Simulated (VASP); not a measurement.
Crystal: Al2O3.

```
Al O
1.0
     2.88432    0.00000    0.00000
    -1.44216    2.49790    0.00000
     0.00000    0.00000    9.33675
Al O
2 3
Cartesian
  0.0560 0.0038 7.8985
  -0.0475 0.0292 1.3722
  0.0314 1.7410 7.2681
  1.4544 0.8385 0.0063
  -0.0466 1.5622 1.9783
```

The cell comes from a database or a generator and needn't be the stable form of this composition.

The cell isn't the ideal one: grid = ENCUT=900 k=13x13x4 ISMEAR=0 SIGMA=0.05 PREC=Accurate EDIFF=1e-08 LREAL=False ADDGRID=False LASPH=True; atoms moved at random, drawn with an rms of 0.1 Å.

Base run:

| Item | Value |
| --- | --- |
| Program | VASP 6.6.1 |
| Functional | LDA |
| Potentials or basis | VASP PAW LDA potentials, release 64 (Al, O) |
| Cutoff | 900 eV |
| k mesh | 13 × 13 × 4 |
| Occupations | gaussian, width 0.05 eV |
| Spin | no spin polarisation |

Its results: band gap on the k mesh 4.80 eV, indirect (least direct gap 5.10 eV); pressure -1.6 GPa; largest force 3.670 eV/Å.

**Question.** The run is repeated on the same cell with these changes: functional from LDA to PBE; potentials or basis from VASP PAW LDA potentials, release 64 (Al, O) to VASP PAW PBE potentials, release 64 (Al, O_s). What comes out?

**Answer.** Band gap on the k mesh 4.82 eV, indirect (least direct gap 5.11 eV); pressure 5.2 GPa; largest force 3.950 eV/Å.

Caveats: an odd mesh through Γ misses points on the zone boundary, where band edges often lie.

Wall-clock times with 5 atoms in the input: LDA single point, 10 min on one MPI rank of AMD EPYC 9R45 (Zen 5); PBE single point, 31 min on one MPI rank of Intel Xeon Platinum 8259CL (Skylake/Cascade Lake). Launch command: `mpirun -np 1 vasp_std > vasp.out`. This isn't a like-for-like benchmark. The hosts were shared with other jobs.
